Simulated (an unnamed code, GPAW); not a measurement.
# Cs2NaYBr6 with GLLB-SC from a Python script

These are simulated results from GPAW 26.7.0, not measurements. The cell began as a measured structure and was relaxed with r2SCAN in plane waves (unnamed code). All runs are without spin polarisation.

The symmetry is Fm-3m (No. 225, cubic); a = 11.339 Å in the conventional setting, 36.45 Å³ an atom. Cs has 12 Br at 4.01 Å; Na has 6 Br at 2.89 Å; Y has 6 Br at 2.78 Å; Br has 1 Y at 2.78 Å and 1 Na at 2.89 Å and 4 Cs at 4.01 Å.

GLLB-SC is a model potential. Its fundamental gap is the Kohn-Sham gap plus a derivative discontinuity, which the script evaluates at the band edges among the listed k points. Its total energy isn't variational and serves nothing here.

The script, run.py:

```python
import json
from ase import Atoms
from gpaw import GPAW, PW, FermiDirac

atoms = Atoms(['Cs', 'Cs', 'Na', 'Y', 'Br', 'Br', 'Br', 'Br', 'Br', 'Br'],
              cell=[[0.0, 5.6697156, 5.6697156], [5.6697156, 0.0, 5.6697156], [5.6697156, 5.6697156, 0.0]],
              scaled_positions=[[0.25, 0.25, 0.25], [0.75, 0.75, 0.75], [0.5, 0.5, 0.5], [0.0, 0.0, 0.0], [0.754761964, 0.245238036, 0.245238036], [0.245238036, 0.754761964, 0.245238036], [0.245238036, 0.754761964, 0.754761964], [0.754761964, 0.245238036, 0.754761964], [0.245238036, 0.245238036, 0.754761964], [0.754761964, 0.754761964, 0.245238036]],
              pbc=True)
calc = GPAW(mode=PW(400), xc='GLLBSC', kpts={'size': (4, 4, 4), 'gamma': True},
            occupations=FermiDirac(0.02), maxiter=100, legacy_gpaw=True, txt='gpaw.txt')
atoms.calc = calc
res = {'energy': atoms.get_potential_energy(force_consistent=True)}
res['electrons'] = calc.get_number_of_electrons()
res['k'] = calc.get_ibz_k_points().tolist()
res['levels'] = [calc.get_eigenvalues(kpt=i).tolist() for i in range(len(res['k']))]
points = [[0.0, 0.0, 0.0], [0.5, 0.0, 0.5], [0.625, 0.25, 0.625], [0.375, 0.375, 0.75], [0.5, 0.5, 0.5], [0.5, 0.25, 0.75]]
bands = calc.fixed_density(kpts=points, symmetry='off', nbands=round(res['electrons']) // 2 + 6, convergence={'bands': -2}, txt='bands.txt')
res['points'] = [bands.get_eigenvalues(kpt=i).tolist() for i in range(len(points))]
homo, lumo = bands.get_homo_lumo()
potential = calc.hamiltonian.xc.response.calculate_discontinuity_potential(homo, lumo)
res['discontinuity'] = bands.hamiltonian.xc.response.calculate_discontinuity(potential)
json.dump(res, open('results.json', 'w'))
print('free energy (eV):', round(res['energy'], 5))
```

Command: `python run.py`.

The log gpaw.txt, trimmed of paths, versions and times, then the last line on the terminal. An iter line gives the energy in eV and the logarithms of the changes of orbitals (plane waves alone) and density (c: converged):

```
___ ___ ___ _ _ _
 |   |   |_  | | | |

 | | | | | . | | | |

 |__ |  _|___|_____|  26.7.0
 |___|_|

Input parameters:
  kpts: {gamma: True,
         size: (4, 4, 4)}
  maxiter: 100
  mode: {ecut: 400.0,
         name: pw}
  occupations: {fixmagmom: False,
                name: fermi-dirac,
                width: 0.02}
  xc: GLLBSC

System changes: positions, numbers, cell, pbc, initial_charges, initial_magmoms

Initialize ...

species:
  Cs:
    name:    Caesium
    Z:       55.0
    valence: 9
    core:    46
    charge:  0.0  # [|e|]
    compensation charges:
      type: gauss
      rc: 0.33  # [Å]
      lmax: 2
    cutoffs:
      filter: 2.06  # [Å]
      core: 2.51  # [Å]
    projectors
    | kind |    occ | energy [eV] | rcut [Å] |

    |------|--------|-------------|----------|

    |   5s |  2.000 |     -26.300 |    1.164 |

    |   6s |  1.000 |      -2.756 |    1.164 |

    |   5p |  6.000 |     -13.212 |    1.058 |

    |    p |        |      13.999 |    1.058 |

    |    d |        |       0.000 |    1.058 |

    Using partial waves for Cs as LCAO basis

  Na:
    name:    Sodium
    Z:       11.0
    valence: 7
    core:    4
    charge:  0.0  # [|e|]
    compensation charges:
      type: gauss
      rc: 0.37  # [Å]
      lmax: 2
    cutoffs:
      filter: 2.17  # [Å]
      core: 2.51  # [Å]
    projectors
    | kind |    occ | energy [eV] | rcut [Å] |

    |------|--------|-------------|----------|

    |   3s |  1.000 |      -3.912 |    1.201 |

    |   2p |  6.000 |     -30.109 |    1.217 |

    |   3p |  0.000 |      -2.230 |    1.217 |

    |    s |        |      23.299 |    1.201 |

    |    d |        |       0.000 |    1.238 |

    Using partial waves for Na as LCAO basis

  Y:
    name:    Yttrium
    Z:       39.0
    valence: 11
    core:    28
    charge:  0.0  # [|e|]
    compensation charges:
      type: gauss
      rc: 0.40  # [Å]
      lmax: 2
    cutoffs:
      filter: 2.39  # [Å]
      core: 1.70  # [Å]
    projectors
    | kind |    occ | energy [eV] | rcut [Å] |

    |------|--------|-------------|----------|

    |   4s |  2.000 |     -47.003 |    1.328 |

    |   5s |  2.000 |      -4.028 |    1.328 |

    |   4p |  6.000 |     -27.024 |    1.318 |

    |   5p |  0.000 |      -1.279 |    1.318 |

    |   4d |  1.000 |      -2.018 |    1.286 |

    |    d |        |      25.193 |    1.286 |

    Using partial waves for Y as LCAO basis

  Br:
    name:    Bromine
    Z:       35.0
    valence: 7
    core:    28
    charge:  0.0  # [|e|]
    compensation charges:
      type: gauss
      rc: 0.35  # [Å]
      lmax: 2
    cutoffs:
      filter: 1.98  # [Å]
      core: 2.38  # [Å]
    projectors
    | kind |    occ | energy [eV] | rcut [Å] |

    |------|--------|-------------|----------|

    |   4s |  2.000 |     -23.401 |    1.111 |

    |   4p |  5.000 |     -11.410 |    1.111 |

    |    s |        |       3.810 |    1.111 |

    |    p |        |      15.801 |    1.111 |

    |    d |        |       0.000 |    1.111 |

    Using partial waves for Br as LCAO basis

Reference energy: -945002.893230  # eV

Spin-paired calculation

Convergence criteria:
 Maximum [total energy] change in last 3 cyles: 0.0005 eV / valence electron
[... 36 lines left out ...]
  (-1  0  1)  (-1  0  1)  (-1  0  0)  (-1  0  0)  (-1  0  0)  (-1  0  0)
  (-1  1  0)  (-1  0  0)  ( 0  0 -1)  ( 0 -1  0)  (-1  1  0)  (-1  0  1)
  (-1  0  0)  (-1  1  0)  ( 0 -1  0)  ( 0  0 -1)  (-1  0  1)  (-1  1  0)

64 k-points: 4 x 4 x 4 Monkhorst-Pack grid + [1/8,1/8,1/8]
8 k-points in the irreducible part of the Brillouin zone
       k-points in crystal coordinates                weights
   0:     0.00000000    0.00000000    0.00000000          1/64
   1:     0.25000000    0.25000000    0.00000000          6/64
   2:     0.25000000    0.25000000    0.25000000          8/64
   3:     0.50000000    0.25000000   -0.25000000          6/64
   4:     0.50000000    0.25000000    0.25000000         12/64
   5:     0.50000000    0.50000000    0.00000000          3/64
   6:     0.50000000    0.50000000    0.25000000         24/64
   7:     0.50000000    0.50000000    0.50000000          4/64

Wave functions: Plane wave expansion
  Cutoff energy: 400.000 eV
  Number of coefficients (min, max): 6586, 6652
  Pulay-stress correction: 0.000000 eV/Ang^3 (de/decut=0.000000)
  Using FFTW library
  ScaLapack parameters: grid=1x1, blocksize=None
  Wavefunction extrapolation:
    Improved wavefunction reuse through dual PAW basis

Occupation numbers: Fermi-Dirac:
  width: 0.0200  # eV

Eigensolver
   Davidson(niter=2)

Densities:
  Coarse grid: 40*40*40 grid
  Fine grid: 80*80*80 grid
  Total Charge: 0.000000

Density mixing:
  Method: separate
  Backend: msr1
  Linear mixing parameter: 0.05
  old densities: 10
  Width of damping distribution: 1.1
  Damping of long wavelength oscillations: 20

Hamiltonian:
  XC and Coulomb potentials evaluated on a 80*80*80 grid
  Using the GLLBSC Exchange-Correlation functional
  External potential:
    NoExternalPotential

XC parameters: GLLBSC functional being used consists of
  -----------------------------------------------------------------------
  | Weight | Module     | Description                                   |

  -----------------------------------------------------------------------
  |  1.000 | SCREENING  | GGA_X_PBE_SOL with 2 nearest neighbor stencil |

  |  1.000 | RESPONSE   | eps=0.0500 eV                                 |

  |  1.000 | XC         | GGA_C_PBE_SOL with 2 nearest neighbor stencil |

  -----------------------------------------------------------------------

Total number of cores used: 1

Number of atoms: 10
Number of atomic orbitals: 54
Number of bands in calculation: 51
Number of valence electrons: 78
Bands to converge: occupied

... initialized

Initializing position-dependent things.

Density initialized from atomic densities
Creating initial wave functions:
  51 bands from LCAO basis set
Positions:
   0 Cs     2.834858    2.834858    2.834858    ( 0.0000,  0.0000,  0.0000)
   1 Cs     8.504573    8.504573    8.504573    ( 0.0000,  0.0000,  0.0000)
   2 Na     5.669716    5.669716    5.669716    ( 0.0000,  0.0000,  0.0000)
   3 Y      0.000000    0.000000    0.000000    ( 0.0000,  0.0000,  0.0000)
   4 Br     2.780860    5.669716    5.669716    ( 0.0000,  0.0000,  0.0000)
   5 Br     5.669716    2.780860    5.669716    ( 0.0000,  0.0000,  0.0000)
   6 Br     8.558571    5.669716    5.669716    ( 0.0000,  0.0000,  0.0000)
   7 Br     5.669716    8.558571    5.669716    ( 0.0000,  0.0000,  0.0000)
   8 Br     5.669716    5.669716    2.780860    ( 0.0000,  0.0000,  0.0000)
   9 Br     5.669716    5.669716    8.558571    ( 0.0000,  0.0000,  0.0000)

Unit cell:
           periodic     x           y           z      points  spacing
  1. axis:    yes    0.000000    5.669716    5.669716    40     0.1637
  2. axis:    yes    5.669716    0.000000    5.669716    40     0.1637
  3. axis:    yes    5.669716    5.669716    0.000000    40     0.1637

  Lengths:   8.018189   8.018189   8.018189
  Angles:   60.000000  60.000000  60.000000

Effective grid spacing dv^(1/3) = 0.1786

iter:   1   -45.276915
iter:   2   -41.901224   -1.03  -1.23
iter:   3   -37.945670   -1.09  -1.22
iter:   4   -38.404400   -2.27  -1.30
iter:   5   -37.988405   -3.18  -1.54
iter:   6   -37.713174   -3.83  -1.71
iter:   7   -37.731550   -4.21  -1.87
iter:   8   -37.718632c  -4.86  -2.01
iter:   9   -37.703388c  -3.84  -2.09
iter:  10   -37.706046c  -5.04  -2.94
iter:  11   -37.701971c  -5.41  -3.05
iter:  12   -37.700685c  -6.30  -3.60
iter:  13   -37.700729c  -6.74  -4.10c
iter:  14   -37.700659c  -7.82c -4.40c

Converged after 14 iterations.

Energy contributions relative to reference atoms: (reference = -945002.893230)

Kinetic:       +118.145566
Potential:     -111.988133
External:        +0.000000
XC:             -43.922678
Entropy (-ST):   -0.000000
Local:           +0.064586
SIC:             +0.000000
--------------------------
Free energy:    -37.700659
Extrapolated:   -37.700659

GLLBSC response reference energy: -1.09081 eV (from HOMO)

Showing only first 2 kpts
 Kpt  Band  Eigenvalues  Occupancy
  0    37     -1.09085    2.00000
  0    38     -1.09085    2.00000
  0    39      4.24097    0.00000
  0    40      4.24097    0.00000

  1    37     -1.31871    2.00000
  1    38     -1.09664    2.00000
  1    39      4.28994    0.00000
  1    40      4.51160    0.00000

Fermi level: 0.35916

Gap: 5.332 eV
Transition (v -> c):
  (s=0, k=0, n=38, [0.00, 0.00, 0.00]) -> (s=0, k=0, n=39, [0.00, 0.00, 0.00])
No difference between direct/indirect transitions

free energy (eV): -37.70066
```

The gap in the log is over the mesh alone; results.json adds the listed points. GLLB-SC gives a gap of 7.33 eV (5.332 eV Kohn-Sham over the listed points plus 1.997 eV discontinuity). On the same cell, plane-wave PBE (unnamed code, 4×4×4 k points and the special points) gives a gap of 4.22 eV and r2SCAN a gap of 4.73 eV; on shared hosts these took about 15 and 30 core-seconds on the 10-atom cell. Spin-orbit coupling, left out in all these runs, can cut or reorder the gap by tenths of an eV, up to about 1 eV with Pb or Bi.

Spin-orbit coupling is left out.
